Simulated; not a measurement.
Crystal: ZrB.

```
CELL_PARAMETERS angstrom
0.00000 2.32500 2.32500
2.32500 0.00000 2.32500
2.32500 2.32500 0.00000
ATOMIC_POSITIONS crystal
Zr 0.00000 0.00000 0.00000
B 0.50000 0.50000 0.50000
```

Below is the output of the program for this cell. Logs are shortened: lines on timing, memory, paths and dates and some standing lists are left out, and cuts for length are marked.

```text
Warning: RAYON_NUM_THREADS=2 ignored (pool sized by the plan → 2); use --threads N
Engine: dft, aarch64-unknown-linux-gnu
Pseudopotentials: kind: paw
Pseudopotential: Zr, paw, valence charge 12, recommended cutoff 420 eV (normal), Zr.paw
Pseudopotential: B, paw, valence charge 3, recommended cutoff 420 eV (normal), B.paw
Functional definition: BLYP
  parameter beta = 0.0042
  parameter a = 0.04918
  parameter b = 0.132
  parameter c = 0.2533
  parameter d = 0.349
  exchange = b88_x(beta = beta)
  correlation = lyp_c(a = a, b = b, c = c, d = d)
Crystal: 2 atoms, lattice volume = 25.136 Å³
Basis set: ecut = 420 eV, 531 PW (Γ), exchange–correlation on 48×48×48 points (8 copies of the dense FFT grid, shifted against one another)
Bands: 12, of which v1, the nominal top of the filled ones, is band 8 counted from 1 (7 counted from 0)
Symmetry: 48 space group operations
Space group: Fm-3m (ITA 225), of the structure as read, at distance tolerance 2.9e-5 Å
k-points: 47 of 1000
Non-local potential: Zr, projectors of the file, l = 0: 3, l = 1: 2, l = 2: 2, l = 3: 2
Non-local potential: B, projectors of the file, l = 0: 2, l = 1: 2, l = 2: 1
PAW form: soft (Blöchl's): semilocal exchange-correlation on the pseudo side does not see the compensation charge
PAW frozen core: Zr, regenerated for the run's functional, and the local potential with it (the file was generated under x = pbe(κ = 0.804, μ = 0.2195149727645171), c = pbe(β = 0.06672455060314922))
PAW frozen core: B, regenerated for the run's functional, and the local potential with it (the file was generated under x = pbe(κ = 0.804, μ = 0.2195149727645171), c = pbe(β = 0.06672455060314922))
PAW one-centre angular grid: Zr, 590 points (default); XC on 64 Gauss nodes
PAW one-centre angular grid: B, 110 points (default); XC on 64 Gauss nodes
Initial density: superposition of atomic densities (neutral atoms: chi_scale 0, normalization atom), corrected by the library's trained network
Initial wavefunctions: pseudopotential atomic-orbital guess
Functional: x = b88, c = lyp
SCF iter   1: F=—  HF=-4353.024770 eV  |F-HF|=—  |Δ(HF+E_count)|=         —  Δρ=1.27e-2  dr2=4.90e-2  ethr=1.77e-3  ⟨swp⟩=5.1  Hψ=2847  notcnv=0
[... 109 lines left out ...]
basis re-selected at this cell: Δ(F+E_penalty+E_count) = -3.445e-5 eV, ΔP = +0.000 GPa vs the last step (what re-selecting the basis moved, of the pressure what is left beyond the Pulay correction that the steps carried, after the strain that the cell walked since its last selection, with what the two solves' SCF thresholds leave and, on support functions, any second-order correction that the steps lacked; it is no measure of the basis error at this ecutwfc). This SCF's stress stands 3.80e-3 GPa from its target on what of the cell is left free (relax.cell.stress_tol is 5.00e-2 GPa) and its largest allowed force component is 1.76e-30 eV/Å (relax.f_tol is 1.00e-2 eV/Å): within both
SCF converged after 7 iterations
Free energy (F): -4353.609873 eV
Harris-Foulkes:  -4353.609873 eV  (|F-HF|=0.00e0)
Internal energy: -4353.597134 eV  (E = F + TS)
E sigma→0 (E₀):  -4353.603504 eV
Entropy (-TS):   -0.012738 eV (-6.369 meV/atom)
Fermi energy:    12.166206 eV
--- Per-component energies (eV) ---
  E_band       = -84.768784
  E_kinetic    = 378.683793
  E_local      = -658.639023  (includes V_loc(G=0)·N_el)
  E_nonlocal   = 92.598731
  E_hartree    = 204.446148
  E_xc         = -189.635261
  E_vxc        = -223.466603  (∫ρ·V_xc dr)
  E_paw        = -3049.335761  (= ΣΔE_a)
  E_vpaw       = -82.838001  (= ΣTr[D̂ρ^β])
  E_aug_tail   = 0.000024  (compensation charges beyond the density's cutoff)
  E_ewald      = -1131.797447
  E_core_change = 0.081662  (= ΣΔE_core)
  E_smearing   = -0.012738  (= −TS)
  E_closure    = 0.000000  (closes the sum)
  Σ components = -4353.609873   (vs F -4353.609873, Δ=0.00e0)
--- Forces (eV/Å), atoms counted from 1 ---
  atom   1  Zr    -0.00000000     0.00000000     0.00000000
  atom   2  B      0.00000000    -0.00000000    -0.00000000
  max |Σ_I F_I| component: 2.27e-30 eV/Å
--- Stress (GPa, compression-positive) ---
        0.003798      -0.000000       0.000000
       -0.000000       0.003798      -0.000000
        0.000000      -0.000000       0.003798
  P = ⅓ Tr σ = 0.0038 GPa (0.038 kbar)
--- Band table (eV; the first three rows and the last of 47) ---
  k-point 0: bands = ["-35.6372", "-13.4614", "-13.4614", "-13.4614", "4.3078", "13.8664", "13.8664", "13.8664", "15.1240", "15.1240", "15.4278", "15.4278"]
  k-point 1: bands = ["-35.6327", "-13.5070", "-13.4661", "-13.4661", "4.5171", "13.2192", "13.5702", "13.5702", "14.3498", "14.3498", "15.7021", "16.9127"]
  k-point 2: bands = ["-35.6207", "-13.6247", "-13.4784", "-13.4784", "5.1099", "12.0039", "12.5380", "12.5380", "14.7620", "14.7620", "16.0684", "18.7158"]
  k-point 46: bands = ["-35.5733", "-13.7891", "-13.7116", "-13.6276", "6.7474", "11.2195", "11.2267", "11.4925", "15.7966", "16.8893", "17.5058", "18.4788"]
--- Relaxed structure (6 steps of the walk, 6 accepted, 2 SCFs on fresh bases) ---
  F+E_penalty+E_count = -4353.60987285 eV   max|allowed force component| = 1.759e-30 eV/Å   (the final SCF, on the basis selected at the relaxed cell)
  cell:  # Å, volume = 30.5345 Å³
    - [-1.47288097825888e-34, 2.4807722210321312, 2.4807722210321312]
    - [2.4807722210321312, -3.280145746176535e-34, 2.4807722210321312]
    - [2.4807722210321312, 2.4807722210321312, -5.0077953260801965e-34]
  atoms:
    - { symbol: Zr, position: [2.588615516654374e-36, 1.7257436777612797e-36, -2.761189884426643e-35] }
    - { symbol: B, position: [0.5, 0.5, 0.5] }
```

Task: What input gives this log?

Result: Relaxation of cell and atoms with BLYP, no spin polarisation. The files as run (others can give the same):

input.yaml
```yaml
crystal:
  lattice:
    - [0.0, 2.325, 2.325]
    - [2.325, 0.0, 2.325]
    - [2.325, 2.325, 0.0]
  atoms:
    - { symbol: Zr, position: [0.0, 0.0, 0.0] }
    - { symbol: B, position: [0.5, 0.5, 0.5] }
hamiltonian:
  xc: blyp
  pseudopotentials: { kind: paw }
kpoints:
  mp_grid: { grid: [10, 10, 10] }
scf:
  occupations: { method: fermi_dirac, width: 0.05 }
output:
  forces: true
  stress: true
  eigenvalues: true
relax:
  f_tol: 0.01
  max_steps: 40
  cell: { stress_tol: 0.05 }
```

Potentials or basis: built-in PAW.
Command:
```console
$ dft run input.yaml --threads 2 --pin off --max-ram 5632MiB --backend cpu --events-out ev --progress --plain --runs-dir out
```

Caveat: the volume moved by over 15 %; the plane-wave basis is chosen anew once the cell has moved, so the energies of steps on either side of that aren't comparable; the volume moved by +21 % from the deposited cell, more than functionals usually miss; the PAW data sets come from PBE, with cores solved anew for the run's functional, which leaves a small shift of forces and pressure.

Run time: the BLYP cell relaxation behind this (2 atoms in its input) needed 4.3 s of wall time on 2 threads of Arm Neoverse V2, with a peak memory of 0.3 GiB. The host was shared, so the time is rough. The program was a development build.
